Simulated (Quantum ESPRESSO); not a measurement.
# MoPt (P-6m2) in Quantum ESPRESSO: phonons with LDA

Aim: the phonons of MoPt with LDA.

All numbers are computed with Quantum ESPRESSO 7.5; they aren't measurements. Logs are shortened: lines on timing, memory, paths and dates and some standing lists are left out, and cuts for length are marked.

## Step 1: The crystal as given

The structure is hexagonal, space group P-6m2 (No. 187). The conventional cell has a = 2.821 Å, b = 2.821 Å, c = 4.527 Å, α = 90.00°, β = 90.00°, γ = 120.00°. Pt (site symmetry -6m2) has 6 Mo at 2.79 Å and 6 Pt at 2.82 Å as nearest neighbours. Around Mo (site symmetry -6m2) lie 6 Pt at 2.79 Å and 6 Mo at 2.82 Å.

The cell comes from a database or a generator and needn't be the stable form of this composition.

## Step 2: Phonons, LDA

Contents of pw.in:

```
&CONTROL
  calculation = 'scf'
  prefix = 'pwscf'
  outdir = './tmp'
  pseudo_dir = './pseudo'
  tprnfor = .true.
  tstress = .true.
  disk_io = 'low'
/
&SYSTEM
  ibrav = 0
  celldm(1) = 8
  nat = 2
  ntyp = 2
  ecutwfc = 80
  nbnd = 24
  occupations = 'smearing'
  smearing = 'gaussian'
  degauss = 0.01999163
/
&ELECTRONS
  conv_thr = 4d-10
  electron_maxstep = 120
  mixing_beta = 0.5
/
ATOMIC_SPECIES
Pt   195.0840 Pt.upf
Mo    95.9500 Mo.upf
CELL_PARAMETERS alat
  0.6664768127924   0.0000000000000   0.0000000000000
 -0.3332384063962   0.5771858508963   0.0000000000000
  0.0000000000000   0.0000000000000   1.0693695577600
ATOMIC_POSITIONS crystal
Pt     0.3333333333    0.6666666667    0.5000000000
Mo     0.6666666667    0.3333333333    0.0000000000
K_POINTS automatic
11 11 6 0 0 0
```

Contents of relax.in:

```
&CONTROL
  calculation = 'vc-relax'
  prefix = 'pwscf'
  outdir = './tmp'
  pseudo_dir = './pseudo'
  tprnfor = .true.
  tstress = .true.
  disk_io = 'low'
  nstep = 40
  forc_conv_thr = 0.0001
  etot_conv_thr = 1d-06
/
&SYSTEM
  ibrav = 0
  celldm(1) = 8
  nat = 2
  ntyp = 2
  ecutwfc = 80
  nbnd = 24
  occupations = 'smearing'
  smearing = 'gaussian'
  degauss = 0.01999163
/
&ELECTRONS
  conv_thr = 4d-10
  electron_maxstep = 120
  mixing_beta = 0.5
/
&IONS
  ion_dynamics = 'bfgs'
/
&CELL
  cell_dynamics = 'bfgs'
  press = 0
  press_conv_thr = 0.2
/
ATOMIC_SPECIES
Pt   195.0840 Pt.upf
Mo    95.9500 Mo.upf
CELL_PARAMETERS alat
  0.6664768127836  -0.0000000000000   0.0000000000000
 -0.3332384063918   0.5771858509039   0.0000000000000
  0.0000000000000   0.0000000000000   1.0693695577600
ATOMIC_POSITIONS crystal
Pt     0.3333333333    0.6666666667    0.5000000000
Mo     0.6666666666    0.3333333334    0.0000000000
K_POINTS automatic
11 11 6 0 0 0
```

Contents of scf2.in:

```
&CONTROL
  calculation = 'scf'
  prefix = 'pwscf'
  outdir = './tmp'
  pseudo_dir = './pseudo'
  tprnfor = .true.
  tstress = .true.
  disk_io = 'low'
/
&SYSTEM
  ibrav = 0
  celldm(1) = 8
  nat = 2
  ntyp = 2
  ecutwfc = 80
  nbnd = 24
  occupations = 'smearing'
  smearing = 'gaussian'
  degauss = 0.01999163
/
&ELECTRONS
  conv_thr = 1d-13
  electron_maxstep = 120
  mixing_beta = 0.5
  startingpot = 'file'
  startingwfc = 'file'
/
ATOMIC_SPECIES
Pt   195.0840 Pt.upf
Mo    95.9500 Mo.upf
CELL_PARAMETERS alat
  0.6523241352569   0.0000000000000   0.0000000000000
 -0.3261620676285   0.5649292726342   0.0000000000000
  0.0000000000000   0.0000000000000   1.0534409113608
ATOMIC_POSITIONS crystal
Pt     0.3333333333    0.6666666667    0.5000000000
Mo     0.6666666666    0.3333333334    0.0000000000
K_POINTS automatic
11 11 6 0 0 0
```

Contents of ph.in:

```
phonons of MoPt
&INPUTPH
  prefix = 'pwscf'
  outdir = './tmp'
  tr2_ph = 1d-18
  fildyn = 'dyn'
  niter_ph = 90
  alpha_mix(1) = 0.4
/
0.0000000000 0.0000000000 0.0000000000
```

Contents of dynmat.in:

```
&INPUT
  fildyn = 'dyn'
  asr = 'crystal'
  filout = 'dynmat.disp'
  fileig = 'dynmat.eig'
/
```

Potentials or basis: PseudoDojo 0.4.1 SR LDA standard.

The run is started by

```
$ OMP_NUM_THREADS=1 pw.x -in pw.in > pw.out
$ OMP_NUM_THREADS=1 pw.x -in relax.in > relax.out
$ OMP_NUM_THREADS=1 pw.x -in scf2.in > scf2.out
$ OMP_NUM_THREADS=1 ph.x -in ph.in > ph.out
$ OMP_NUM_THREADS=1 dynmat.x -in dynmat.in > dynmat.out
```

pw.out:

```text
This program is part of the open-source Quantum ESPRESSO suite
     for quantum simulation of materials; please cite
[... 9 lines left out ...]
     --------------------
     sticks:   dense  smooth     PW     G-vecs:    dense   smooth      PW
     Sum         637     637    187                20305    20305    3381

     Using Slab Decomposition

     bravais-lattice index     =            0
     lattice parameter (alat)  =       8.0000  a.u.
     unit-cell volume          =     210.6195 (a.u.)^3
     number of atoms/cell      =            2
     number of atomic types    =            2
     number of electrons       =        32.00
     number of Kohn-Sham states=           24
     kinetic-energy cutoff     =      80.0000  Ry
     charge density cutoff     =     320.0000  Ry
     scf convergence threshold =      4.0E-10
     mixing beta               =       0.5000
     number of iterations used =            8  plain     mixing
     Exchange-correlation= SLA  PW   NOGX NOGC
                           (   1   4   0   0   0   0   0)

     celldm(1)=   8.000000  celldm(2)=   0.000000  celldm(3)=   0.000000
     celldm(4)=   0.000000  celldm(5)=   0.000000  celldm(6)=   0.000000

     crystal axes: (cart. coord. in units of alat)
               a(1) = (   0.666477   0.000000   0.000000 )
               a(2) = (  -0.333238   0.577186   0.000000 )
               a(3) = (   0.000000   0.000000   1.069370 )

     reciprocal axes: (cart. coord. in units 2 pi/alat)
               b(1) = (  1.500427  0.866272 -0.000000 )
               b(2) = (  0.000000  1.732544  0.000000 )
               b(3) = (  0.000000 -0.000000  0.935130 )

     PseudoPot. # 1 for Pt read from file:
     Pt.upf
     Pseudo is Norm-conserving + core correction, Zval = 18.0
     Generated using ONCVPSP code by D. R. Hamann
     Using radial grid of 1340 points,  8 beta functions with:
                l(1) =   0
                l(2) =   0
                l(3) =   1
                l(4) =   1
                l(5) =   2
                l(6) =   2
                l(7) =   3
                l(8) =   3

     PseudoPot. # 2 for Mo read from file:
     Mo.upf
     Pseudo is Norm-conserving + core correction, Zval = 14.0
     Generated using ONCVPSP code by D. R. Hamann
     Using radial grid of 1602 points,  6 beta functions with:
                l(1) =   0
                l(2) =   0
                l(3) =   1
                l(4) =   1
                l(5) =   2
                l(6) =   2

     atomic species   valence    mass     pseudopotential
     Pt               18.00   195.08400     Pt( 1.00)
     Mo               14.00    95.95000     Mo( 1.00)

     12 Sym. Ops. (no inversion) found

   Cartesian axes

     site n.     atom                  positions (alat units)
         1        Pt     tau(   1) = (  -0.0000000   0.3847906   0.5346848  )
         2        Mo     tau(   2) = (   0.3332384   0.1923953   0.0000000  )

     number of k points=    64  Gaussian smearing, width (Ry)=  0.0200
                       cart. coord. in units 2pi/alat
        k(    1) = (   0.0000000   0.0000000   0.0000000), wk =   0.0027548
        k(    2) = (   0.0000000   0.0000000   0.1558551), wk =   0.0055096
        k(    3) = (   0.0000000   0.0000000   0.3117101), wk =   0.0055096
        k(    4) = (   0.0000000   0.0000000  -0.4675652), wk =   0.0027548
        k(    5) = (   0.0000000   0.1575040   0.0000000), wk =   0.0165289
        k(    6) = (   0.0000000   0.1575040   0.1558551), wk =   0.0330579
[... 56 lines left out ...]
        k(   63) = (   0.4092074   0.8662721   0.3117101), wk =   0.0330579
        k(   64) = (   0.4092074   0.8662721  -0.4675652), wk =   0.0165289

     Dense  grid:    20305 G-vectors     FFT dimensions: (  32,  32,  50)

     Initial potential from superposition of free atoms

     starting charge      31.9988, renormalised to      32.0000
     Starting wfcs are   20 randomized atomic wfcs +    4 random wfcs

     Self-consistent Calculation

     iteration #  1     ecut=    80.00 Ry     beta= 0.50
     Davidson diagonalization with overlap
     ethr =  1.00E-02,  avg # of iterations =  4.3

     total energy              =    -401.97400439 Ry
     estimated scf accuracy    <       0.42810239 Ry

     iteration #  2     ecut=    80.00 Ry     beta= 0.50
     Davidson diagonalization with overlap
     ethr =  1.34E-03,  avg # of iterations =  2.2

     total energy              =    -401.94406922 Ry
     estimated scf accuracy    <       1.45844329 Ry

     iteration #  3     ecut=    80.00 Ry     beta= 0.50
     Davidson diagonalization with overlap
     ethr =  1.34E-03,  avg # of iterations =  1.9

     total energy              =    -402.13297159 Ry
     estimated scf accuracy    <       0.04052360 Ry

     iteration #  4     ecut=    80.00 Ry     beta= 0.50
     Davidson diagonalization with overlap
     ethr =  1.27E-04,  avg # of iterations =  2.0

     total energy              =    -402.13783105 Ry
     estimated scf accuracy    <       0.00475144 Ry

     iteration #  5     ecut=    80.00 Ry     beta= 0.50
     Davidson diagonalization with overlap
     ethr =  1.48E-05,  avg # of iterations =  4.0

     total energy              =    -402.13856534 Ry
     estimated scf accuracy    <       0.00388468 Ry

     iteration #  6     ecut=    80.00 Ry     beta= 0.50
     Davidson diagonalization with overlap
     ethr =  1.21E-05,  avg # of iterations =  1.0

     total energy              =    -402.13895443 Ry
     estimated scf accuracy    <       0.00001060 Ry

     iteration #  7     ecut=    80.00 Ry     beta= 0.50
     Davidson diagonalization with overlap
     ethr =  3.31E-08,  avg # of iterations =  2.9

     total energy              =    -402.13895669 Ry
     estimated scf accuracy    <       0.00000044 Ry

     iteration #  8     ecut=    80.00 Ry     beta= 0.50
     Davidson diagonalization with overlap
     ethr =  1.37E-09,  avg # of iterations =  2.0

     total energy              =    -402.13895667 Ry
     estimated scf accuracy    <       0.00000030 Ry

     iteration #  9     ecut=    80.00 Ry     beta= 0.50
     Davidson diagonalization with overlap
     ethr =  9.22E-10,  avg # of iterations =  1.1

     total energy              =    -402.13895671 Ry
     estimated scf accuracy    <       0.00000004 Ry

     iteration # 10     ecut=    80.00 Ry     beta= 0.50
     Davidson diagonalization with overlap
     ethr =  1.36E-10,  avg # of iterations =  1.1

     End of self-consistent calculation

          k = 0.0000 0.0000 0.0000 (  2551 PWs)   bands (ev):

   -77.3469 -39.1545 -31.5158 -31.1671 -31.1671 -13.3796 -12.6619 -12.6619
    12.5817  15.5195  18.0939  18.0939  19.4045  19.4922  19.4922  21.1765
    21.1765  22.1694  23.9490  23.9490  30.1352  35.4364  37.5191  38.5158

          k = 0.0000 0.0000 0.1559 (  2551 PWs)   bands (ev):

   -77.3469 -39.1551 -31.5136 -31.1671 -31.1671 -13.3877 -12.6621 -12.6621
    12.8232  15.6282  18.0506  18.0506  19.1819  19.4296  19.4296  21.3396
    21.3396  21.3538  23.9602  23.9602  31.3670  35.0160  37.5407  38.7350

          k = 0.0000 0.0000 0.3117 (  2556 PWs)   bands (ev):

   -77.3469 -39.1565 -31.5095 -31.1671 -31.1671 -13.4038 -12.6624 -12.6624
    13.3940  15.9505  17.9818  17.9818  18.4186  19.2854  19.2854  20.1741
    21.7190  21.7190  23.9230  23.9230  33.7972  34.9002  36.5026  39.6211

          k = 0.0000 0.0000-0.4676 (  2556 PWs)   bands (ev):

   -77.3469 -39.1572 -31.5074 -31.1671 -31.1671 -13.4119 -12.6625 -12.6625
    13.7434  16.3053  17.6660  17.9550  17.9550  19.2078  19.2078  19.7909
    21.9429  21.9429  23.8638  23.8638  34.7474  35.0084  37.7020  38.0005

          k = 0.0000 0.1575 0.0000 (  2573 PWs)   bands (ev):

   -77.3456 -39.1425 -31.5125 -31.1909 -31.1730 -13.3686 -12.7471 -12.6812
    12.8732  15.7213  17.8915  18.3003  19.1208  19.3835  19.5996  21.0077
    21.4347  21.5342  23.9844  25.0336  30.0977  35.9736  37.8770  38.8834

          k = 0.0000 0.1575 0.1559 (  2555 PWs)   bands (ev):

   -77.3456 -39.1431 -31.5106 -31.1909 -31.1730 -13.3760 -12.7470 -12.6814
    13.1079  15.8318  17.8695  18.2519  18.9764  19.3014  19.3688  21.0925
    21.3099  21.5604  23.9696  24.5682  31.3931  35.5474  37.9258  38.8263

          k = 0.0000 0.1575 0.3117 (  2545 PWs)   bands (ev):

   -77.3456 -39.1443 -31.5067 -31.1909 -31.1730 -13.3906 -12.7468 -12.6817
    13.6676  16.1516  17.8164  18.1803  18.3364  18.8063  19.2935  20.5500
    21.6679  21.8936  23.8699  24.0503  33.8711  35.3456  36.8980  39.1246

          k = 0.0000 0.1575-0.4676 (  2552 PWs)   bands (ev):

   -77.3456 -39.1449 -31.5049 -31.1910 -31.1730 -13.3980 -12.7467 -12.6819
    14.0172  16.5091  17.4847  17.9234  18.1546  18.6566  19.2400  20.2868
    21.9337  22.1128  23.7683  23.8357  34.9895  35.5302  37.8610  37.9100
[... 307 lines left out ...]
          k = 0.4092 0.7088-0.4676 (  2540 PWs)   bands (ev):

   -77.3291 -38.9913 -31.4733 -31.4096 -31.3188 -13.4896 -13.2246 -13.1781
    16.3545  16.4408  17.1927  17.7423  17.9677  19.8858  20.8207  21.2181
    22.3756  24.1736  26.0371  28.5217  30.2286  32.3691  33.2755  34.2096

          k = 0.4092 0.8663 0.0000 (  2512 PWs)   bands (ev):

   -77.3282 -38.9837 -31.4706 -31.4009 -31.3446 -13.4694 -13.2709 -13.2231
    16.1753  16.7225  17.2286  17.7562  17.7803  19.9195  20.9752  22.5409
    23.1629  23.3171  25.9445  27.6443  28.9470  34.0371  34.9899  35.7246

          k = 0.4092 0.8663 0.1559 (  2531 PWs)   bands (ev):

   -77.3282 -38.9836 -31.4708 -31.4012 -31.3448 -13.4682 -13.2706 -13.2212
    16.2572  16.8115  17.1458  17.4318  18.0072  19.9331  21.0176  22.3810
    22.7266  23.3980  26.4166  27.8229  29.3712  33.1372  33.6693  35.3756

          k = 0.4092 0.8663 0.3117 (  2540 PWs)   bands (ev):

   -77.3282 -38.9833 -31.4714 -31.4019 -31.3452 -13.4657 -13.2697 -13.2173
    16.3764  16.8875  17.1479  17.1989  18.1159  19.9624  21.0501  21.6098
    22.2846  23.8245  27.5637  27.8153  30.5816  31.3573  32.7339  34.1717

          k = 0.4092 0.8663-0.4676 (  2560 PWs)   bands (ev):

   -77.3282 -38.9831 -31.4716 -31.4023 -31.3453 -13.4645 -13.2692 -13.2154
    16.5057  16.6074  17.1899  17.4308  18.0865  20.0063  20.7519  21.4946
    22.0932  24.0681  27.5006  29.1931  29.7407  31.4426  32.3882  33.4383

     the Fermi energy is    21.8606 ev

!    total energy              =    -402.13895672 Ry
     estimated scf accuracy    <          2.0E-10 Ry
     smearing contrib. (-TS)   =      -0.00403573 Ry
     internal energy E=F+TS    =    -402.13492099 Ry

     The total energy is F=E-TS. E is the sum of the following terms:
     one-electron contribution =     -78.75831149 Ry
     hartree contribution      =      59.44938443 Ry
     xc contribution           =     -67.77468204 Ry
     ewald contribution        =    -315.05131189 Ry

     convergence has been achieved in  10 iterations

     Forces acting on atoms (cartesian axes, Ry/au):

     atom    1 type  1   force =     0.00000000    0.00000000    0.00000000
     atom    2 type  2   force =    -0.00000000   -0.00000000    0.00000000

     Total force =     0.000000     Total SCF correction =     0.000000

     Computing stress (Cartesian axis) and pressure

          total   stress  (Ry/bohr**3)                   (kbar)     P=     -156.51
  -0.00108044   0.00000000   0.00000000         -158.94        0.00        0.00
   0.00000000  -0.00108044   0.00000000            0.00     -158.94        0.00
   0.00000000  -0.00000000  -0.00103098            0.00       -0.00     -151.66

=------------------------------------------------------------------------------=
   JOB DONE.
=------------------------------------------------------------------------------=
```

Run time: 44 min. Hardware: 1 thread of AMD EPYC, shared host; peak memory 0.12 GiB.

What came out:

- Free energy: -5471.4693 eV
- Relaxed volume: 14.73 Å³/atom
- Relaxed cell: a = 2.762 Å, b = 2.762 Å, c = 4.460 Å, α = 90.00°, β = 90.00°, γ = 120.00°
- Space group after relaxing (to 0.05 Å): P-6m2 (No. 187)
- Pressure after relaxing: -0.1 GPa
- Band gap on the k mesh: none (metal or under the smearing width)
- Highest phonon frequency at Γ: 222 cm⁻¹

The path:
```csv
step,energy change (eV),largest force (eV/Å),pressure (GPa),volume (Å³)
1,0.0000,0.0000,-15.65,31.21
2,-0.0746,0.0000,7.63,28.79
3,-0.0906,0.0000,-0.77,29.53
4,-0.0909,0.0000,-0.05,29.46
5,-0.0909,0.0000,0.04,29.45
6,-0.0909,0.0000,0.01,29.45
```

Final structure:
```cif
data_structure
_symmetry_space_group_name_H-M 'P 1'
_symmetry_Int_Tables_number 1
_cell_length_a 2.7616
_cell_length_b 2.7616
_cell_length_c 4.4597
_cell_angle_alpha 90.000
_cell_angle_beta 90.000
_cell_angle_gamma 120.000
_cell_volume 29.45
loop_
_atom_site_label
_atom_site_type_symbol
_atom_site_fract_x
_atom_site_fract_y
_atom_site_fract_z
_atom_site_occupancy
Pt1 Pt 0.33333 0.66667 0.50000 1
Mo1 Mo 0.66667 0.33333 0.00000 1
```

Phonon frequencies in cm⁻¹ (negative: imaginary):
| q point | frequencies |
| --- | --- |
| (0.000, 0.000, 0.000) | -1 -1 0 155 155 222 |

Optical modes at Γ, degenerate ones joined:
```
cm⁻¹  components  symmetry     active in
 155           2        E'  IR and Raman
 222           1      A''2            IR
```

Caveat: the mesh is thin for the phonons of a metal. Spin-orbit coupling is left out, which matters for the levels of Pt.
